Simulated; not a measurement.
CdInGaS4, settings compared

Input:

```yaml
crystal:
  lattice:
    - [3.946834, 0.0, 0.0]
    - [-1.973417, 3.418059, 0.0]
    - [0.0, 0.0, 12.828472]
  atoms:
    - { symbol: S, position: [0.0, 0.0, 0.342] }
    - { symbol: S, position: [0.3333, 0.6667, 0.102] }
    - { symbol: Ga, position: [0.3333, 0.6667, 0.286] }
    - { symbol: In, position: [0.3333, 0.6667, 0.804] }
    - { symbol: Cd, position: [0.0, 0.0, 0.537] }
    - { symbol: S, position: [0.6667, 0.3333, 0.923] }
    - { symbol: S, position: [0.3333, 0.6667, 0.611] }
  symmetry: { tolerance: 0.0003 }
kpoints:
  mp_grid: { grid: [5, 5, 2], shift: [0, 0, 0] }
magnetization:
  spin_polarized: false
scf:
  occupations: { method: fermi_dirac }
hamiltonian:
  pseudopotentials: { kind: paw }
  xc: pbe
basis:
  ecutwfc: 420
output:
  forces: true
  stress: true
  eigenvalues: true
```

Run with:

```bash
dft run input.yaml --threads 1 --pin off --max-ram 2560MiB --backend cpu --events-out ev --progress --plain --runs-dir out
```

Origin of the cell: a database entry, scaled a little.

The smearing width isn't typed, so it takes its default of 0.1 eV.

Output of this run (shortened):

```
Warning: the atoms were moved onto the symmetric positions of the space group found under crystal.symmetry.tolerance 3.0e-4 (fractional; no operation is sought that the atoms, as they stand i […]
Pseudopotentials: kind: paw
Pseudopotential: S, paw, valence charge 6, recommended cutoff 420 eV (normal), S.paw
Pseudopotential: Ga, paw, valence charge 13, recommended cutoff 420 eV (normal), Ga.paw
Pseudopotential: In, paw, valence charge 13, recommended cutoff 420 eV (normal), In.paw
Pseudopotential: Cd, paw, valence charge 20, recommended cutoff 420 eV (normal), Cd.paw
Functional definition: PBE
  exchange = pbe_x(kappa = kappa, mu = beta*pi^2/3)
  correlation = pbe_c(beta = beta)
Crystal: 7 atoms, lattice volume = 173.063 Å³
Basis set: ecut = 420 eV, 3415 PW (Γ), exchange–correlation on 54×54×180 points (8 copies of the dense FFT grid, shifted against one another)
Bands: 42, of which v1, the nominal top of the filled ones, is band 35 counted from 1 (34 counted from 0)
[… 11 lines left out …]
Initial density: superposition of atomic densities (neutral atoms: chi_scale 0, normalization atom), corrected by the library's trained network
Functional: x = pbe(κ = 0.804, μ = 0.219515), c = pbe(β = 0.066725)
SCF iter   1: F=—  HF=-21244.792324 eV  Δρ=1.43e-3  dr2=6.99e-3
SCF iter   2: F=—  HF=-21244.794447 eV  Δρ=7.28e-4  dr2=1.96e-3
SCF iter   3: F=—  HF=-21244.794091 eV  Δρ=2.27e-4  dr2=3.22e-4
SCF iter   4: F=—  HF=-21244.794086 eV  Δρ=7.10e-5  dr2=1.52e-5
SCF iter   5: F=—  HF=-21244.794114 eV  Δρ=3.03e-5  dr2=3.87e-6
SCF iter   6: F=—  HF=-21244.794113 eV  Δρ=1.50e-5  dr2=6.67e-7
SCF iter   7: F=—  HF=-21244.794113 eV  Δρ=6.39e-6  dr2=1.70e-7
SCF iter   8: F=-21244.794113 eV  HF=-21244.794113 eV  Δρ=1.69e-6  dr2=1.06e-8
SCF 1 converged in 8 iterations: F = -21244.794113 eV  dr2 = 1.06e-8
SCF converged after 8 iterations
Free energy (F): -21244.794113 eV
Harris-Foulkes:  -21244.794113 eV  (|F-HF|=5.08e-9)
Internal energy: -21244.659670 eV  (E = F + TS)
E sigma→0 (E₀):  -21244.726892 eV
Entropy (-TS):   -0.134443 eV (-19.206 meV/atom)
Fermi energy:    7.024030 eV
--- Per-component energies (eV) ---
  E_band       = -716.287931
  E_kinetic    = 1282.689094
  E_local      = -9955.735774  (includes V_loc(G=0)·N_el)
  E_nonlocal   = 942.031505
  E_hartree    = 4506.785047
  E_xc         = -845.043481
  E_vxc        = -722.550373  (∫ρ·V_xc dr)
  E_paw        = -12629.273878  (= ΣΔE_a)
  E_vpaw       = -1276.293390  (= ΣTr[D̂ρ^β])
  E_aug_tail   = -0.000062  (compensation charges beyond the density's cutoff)
  E_ewald      = -4546.112120
  E_smearing   = -0.134443  (= −TS)
  Σ components = -21244.794113   (vs F -21244.794113, Δ=0.00e0)
--- Forces (eV/Å), atoms counted from 1 ---
  atom   1  S      0.000000     0.000000     0.644538
  atom   2  S     -0.000000     0.000000     1.711208
  atom   3  Ga     0.000000    -0.000000    -2.953522
  atom   4  In    -0.000000     0.000000     2.942691
  atom   5  Cd     0.000000    -0.000000    -0.230232
  atom   6  S      0.000000    -0.000000    -1.984081
  atom   7  S      0.000000     0.000000    -0.130612
  max |Σ_I F_I| component: 9.65e-6 eV/Å
--- Stress (GPa, compression-positive) ---
        2.468253       0.000000       0.000000
        0.000000       2.468253      -0.000000
        0.000000      -0.000000      -2.542364
  P = ⅓ Tr σ = 0.7980 GPa (7.980 kbar)
```

The same input was run again with these changes:

1. `scf.convergence.dr2_threshold` default → 1.0e-06; `scf.occupations.method` fermi_dirac → tetrahedron
2. `scf.n_extra_bands` default → 4; `scf.eigensolver.kind` default → davidson; `basis.precision` default → f64; `scf.mixing.algorithm` default → anderson; `scf.mixing.beta` default → 0.9; `scf.mixing.ndim` default → 8
3. `basis.ecutrho_ratio` default → 9; `hamiltonian.pseudopotentials` { kind: paw } → { kind: nc, accuracy: standard }; `accuracy` default → low
4. `scf.mixing.preconditioner` default → kerker_dos; `magnetization` { spin_polarized: false } → { spin_polarized: true } (starts: random); typed moments: S1 -0.5, S2 -0.5, Ga3 -4, In4 4, Cd5 2, S6 4, S7 -4

```tsv
run	end	SCF iterations	P (GPa)	max force component (eV/Å)	moment (μB)	ΔE(σ→0) (meV/atom)
base	converged	8	0.80	2.954	–	0
1	converged	11	0.86	3.021	–	2.63
2	converged	8	0.80	2.954	–	0.00
3	converged	13	-1.10	2.938	–	–
4	converged	24	0.85	2.938	0.40	-1.94
```

Energies are compared only where functional, datasets, charge and starting cell are the same.

Not properties of the system: run 3 (too coarse or loose: `accuracy` = low).

Caveats of the base run: the database entry stands far from equilibrium and may be faulty; the k mesh is coarse if the cell is a metal.

Run 1: forces and stress under tetrahedra may miss the slope of the energy; the SCF threshold is loose for forces.
Run 3: the cutoff lies below the datasets' advice.
Run 4: a starting moment was lost; one start, so the magnetic state may not be the lowest.

The base run took 7.6 s on 1 thread of Arm Neoverse V2, with other jobs on the host, peak memory 0.4 GiB, from the program's own first density.
